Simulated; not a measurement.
**HBr: squeezing one contact**

An exercise on one series of results from a longer session: the logs are not shown, and one member is left open.

Program: an electronic-structure code. Level of theory: DFT PBE, with the methods named in each step. These are calculated values, not measurements.

1 further run of the same task is left out (it didn't finish).

## The structure to begin with

The structure is orthorhombic, space group Cmc2_1 (No. 36). Conventional cell: a = 6.120 Å, b = 5.440 Å, c = 5.614 Å, α = 90.00°, β = 90.00°, γ = 90.00°. H (site symmetry m) is surrounded by 1 Br at 1.38 Å. Br (site symmetry m) is surrounded by 1 H at 1.38 Å.

Coordinates:

```cif
data_structure
_symmetry_space_group_name_H-M 'Cmc2_1'
_symmetry_Int_Tables_number 36
_cell_length_a 6.1200
_cell_length_b 5.4400
_cell_length_c 5.6140
_cell_angle_alpha 90.000
_cell_angle_beta 90.000
_cell_angle_gamma 90.000
_cell_volume 186.91
loop_
_atom_site_label
_atom_site_type_symbol
_atom_site_symmetry_multiplicity
_atom_site_Wyckoff_symbol
_atom_site_fract_x
_atom_site_fract_y
_atom_site_fract_z
_atom_site_occupancy
H1 H 4 a 0.50000 0.42500 0.82100 1
Br1 Br 4 a 0.50000 0.25000 0.00000 1
```

The file gives the conventional cell by its symmetry; the runs use the cell typed in the input.

Atoms are numbered in the order of the input: H1, H2, Br3, Br4.

The first run:

input.yaml reads:

```yaml
crystal:
  lattice:
    - [3.06, -2.72, 0.0]
    - [3.06, 2.72, 0.0]
    - [0.0, 0.0, 5.614]
  atoms:
    - { symbol: H, position: [0.925, 0.075, 0.179] }
    - { symbol: H, position: [0.075, 0.925, 0.679] }
    - { symbol: Br, position: [0.75, 0.25, 0.0] }
    - { symbol: Br, position: [0.25, 0.75, 0.5] }
kpoints:
  mp_grid: { grid: [5, 5, 4] }
scf:
  occupations: { method: fermi_dirac, width: 0.03 }
hamiltonian:
  xc: pbe
  pseudopotentials: { kind: all_electron, lapw: { basis_error: 0.001 } }
output:
  forces: true
  stress: true
  eigenvalues: true
  populations: true
```

Command:

```sh
> dft run input.yaml --threads 1 --pin off --max-ram 3072MiB --backend cpu --events-out ev --progress --plain --runs-dir out
```

Among the steps run: The bond as given, LAPW; Shortest bond scaled by 1, norm-conserving; Shortest bond scaled by 1.05, LAPW; Shortest bond scaled by 1.05, norm-conserving; Shortest bond scaled by 0.9, LAPW; Shortest bond scaled by 0.85, LAPW; Shortest bond scaled by 0.8, crystal datasets.

One of the session's tables, all rows but one given; the rest of the session is left out.

```
                         method  length (Å)  F from the given length (eV/cell)  force along the bond (eV/Å)  pressure (GPa)  gap on the k mesh (eV)  largest force (eV/Å)
                           LAPW       1.177                              1.263                       12.269           10.55                    4.99                12.327
                           LAPW       1.246                              0.588                        7.490            7.60                    4.95                 7.533
                           LAPW       1.384                              0.000                        1.672            3.47                    4.77                 1.674
                           LAPW       1.453                             -0.054                       -0.005            2.05                    4.60                 1.700
                            PAW       1.107                              2.331                       18.809           14.24                    5.01                18.879
                            PAW       1.177                              1.267                       12.272           10.57                    4.99                12.330
                            PAW       1.246                              0.591                        7.520            7.64                    4.95                 7.563
                            PAW       1.384                              0.000                        1.690            3.50                    4.77                 1.691
                            PAW       1.453                             -0.055                        0.005            2.08                    4.60                 1.717
PAW (partial_waves polarizable)       1.107                                  –                       18.799           14.23                    5.01                18.868
               crystal datasets       1.107                                  –                       18.942           14.30                    5.01                19.011
                norm-conserving       1.384                              0.000                        1.660            3.44                    4.76                 1.663
                norm-conserving       1.453                                  ?                            ?               ?                       ?                     ?
```

Estimate the missing values for norm-conserving, 1.453.

**Answer.** F from the given length (eV/cell): -0.053; force along the bond (eV/Å): -0.013; pressure (GPa): 2.03; gap on the k mesh (eV): 4.59; largest force (eV/Å): 1.690.

Limits of these values: Warnings in the runs' records: crystal datasets made.

Run times: 13 timed runs behind this (inputs of 4 atoms) took 2.3 s to 2.1 min of wall time each (median 7.6 s), on one thread of Intel Xeon Platinum 8488C (Sapphire Rapids). The hosts were shared, and the program was a development build.
